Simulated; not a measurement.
RbScS2 (from a published structure), relaxed with r2SCAN, was run in a PAW code under altered settings. All numbers are computed, without spin polarisation but where a row says otherwise.

```xyz
4
Lattice="1.9255 1.1117 7.5841 -1.9255 1.1117 7.5841 0.0000 -2.2233 7.5841" Properties=species:S:1:pos:R:3 pbc="T T T"
Rb    0.0000    0.0000    0.0000
Sc    0.0000    0.0000   11.3762
S     0.0000    0.0000    5.1825
S     0.0000    0.0000   17.5699
```

The base run's other keys:
```yaml
kpoints:
  mp_grid: { grid: [4, 4, 4] }
hamiltonian:
  xc: hse06
scf:
  occupations: { method: fixed }
  n_extra_bands: 5
```

It takes 15 iterations with 1909 plane waves at 420 eV and 13 k points, and leaves a mean stress of -0.09 GPa. The gap over this mesh is 2.800 eV. It ran on 4 threads of Arm Neoverse N1, on a shared host.

Outcomes, with energy and stress as changes against the base:
```tsv
setting	outcome	ΔF (meV/atom)	Δ mean stress (GPa)	gap on the mesh (eV)	iterations	wall time
PBE hybrid, exx coeff 0.5, omega 0.1 1/Å	converged	–	-0.8	4.595	22	38 s
PBE hybrid, exx coeff 0.1, omega 0.1 1/Å	converged	–	+0.4	2.287	13	30 s
scf.mixing.ndim: 30	converged	0.0	0.0	2.800	15	31 s
```
A dash marks a value that wasn't obtained or can't be compared. Stress is positive in compression. The base took 31 s.

- PBE hybrid, exx coeff 0.5, omega 0.1 1/Å. That is 50 % exact exchange, screened with ω = 0.1 1/Å, against HSE06's 25 % screened at 0.208 1/Å. The mean stress moves by -0.8 GPa and the gap on the mesh by +1.795 eV (to 4.595). Totals of different functionals aren't comparable. The program warns that on this mesh the truncation of the exchange isn't bounded, so part of the change can be an error of the mesh.
- PBE hybrid, exx coeff 0.1, omega 0.1 1/Å. That is 10 % exact exchange, screened with ω = 0.1 1/Å, against HSE06's 25 % screened at 0.208 1/Å. The mean stress moves by +0.4 GPa and the gap on the mesh by -0.514 eV (to 2.287). Totals of different functionals aren't comparable. The program warns that on this mesh the truncation of the exchange isn't bounded, so part of the change can be an error of the mesh.

Within 1 meV an atom, 0.1 GPa and 0.005 eV of the base stay: scf.mixing.ndim: 30.

Spin-orbit coupling is left out.

The stress of a hybrid is loosely converged in these runs.
